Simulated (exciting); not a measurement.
Al: equation of state with LDA-GL

Crystal: Al.

```xyz
2
Lattice="2.8125 0.0000 0.0000 -1.4062 2.4357 0.0000 0.0000 0.0000 4.8669" Properties=species:S:1:pos:R:3 pbc="T T T"
Al    0.0000    1.6238    1.2167
Al    1.4062    0.8119    3.6501
```

This isn't the form of Al at room conditions, which is fcc.

| Quantity | Value |
| --- | --- |
| Program | exciting (release sodium) |
| Task | equation of state |
| Functional | LDA-GL |
| Potentials or basis | all-electron LAPW+lo, shipped species files, valence relativity iora* |
| rgkmax | 7.5 |
| k mesh | 9 × 9 × 5 |
| Occupations | gaussian, width 0.01 eV |
| Spin | no spin polarisation |

* Equilibrium volume: outside the volumes run

Energy against volume, from the lowest point:
| volume (Å³/atom) | energy (meV/atom) |
| --- | --- |
| 15.669 | 0.00 |
| 16.003 | 2.15 |
| 16.336 | 7.94 |
| 16.669 | 16.23 |
| 17.003 | 27.96 |
| 17.336 | 42.14 |
| 17.670 | 58.39 |

Caveat: the minimum lies near or beyond the end of the volumes run.
